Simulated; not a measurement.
MnIr: single point with PBEsol

The system is MnIr.

```
Ir Mn
1.0
     2.72590    0.00000    0.00000
     0.00000    2.72590    0.00000
     0.00000    0.00000    3.64300
Ir Mn
1 1
Direct
  0.00000 0.00000 0.00000
  0.50000 0.50000 0.50000
```

| Quantity | Value |
| --- | --- |
| Program | unnamed code |
| Task | single point |
| Functional | PBEsol |
| Potentials or basis | built-in PAW |
| Cutoff | 420 eV (not typed: the program's choice for these potentials) |
| k mesh | 8 × 8 × 6 |
| Occupations | fermi-dirac, width 0.05 eV |
| Spin | collinear spin, ferromagnetic start |
| Starting moments | [0.4434782609, 2.9565217391] μB |
| Fixed moment | 3.4 μB |

```json
{
 "Pressure": "-2.5 GPa",
 "Net moment": "3.40 μB per cell",
 "Absolute moment": "3.44 μB per cell",
 "Site moments": "Ir +0.19; Mn +3.10 μB"
}
```

Stress tensor (GPa, compression positive):
```
  1.68   0.00   0.00
  0.00   1.68   0.00
  0.00   0.00 -10.74
```

Wall time 2.7 s on 2 threads of Arm Neoverse V2, on a shared host, peak memory 0.32 GiB.

Caveat: the total moment is fixed, so each spin has its own Fermi level; the PAW data sets come from PBE, with cores solved anew for the run's functional, which leaves a small shift of forces and pressure; the thresholds are loose for stress. The run has no spin-orbit coupling, so splittings on Ir are missing.
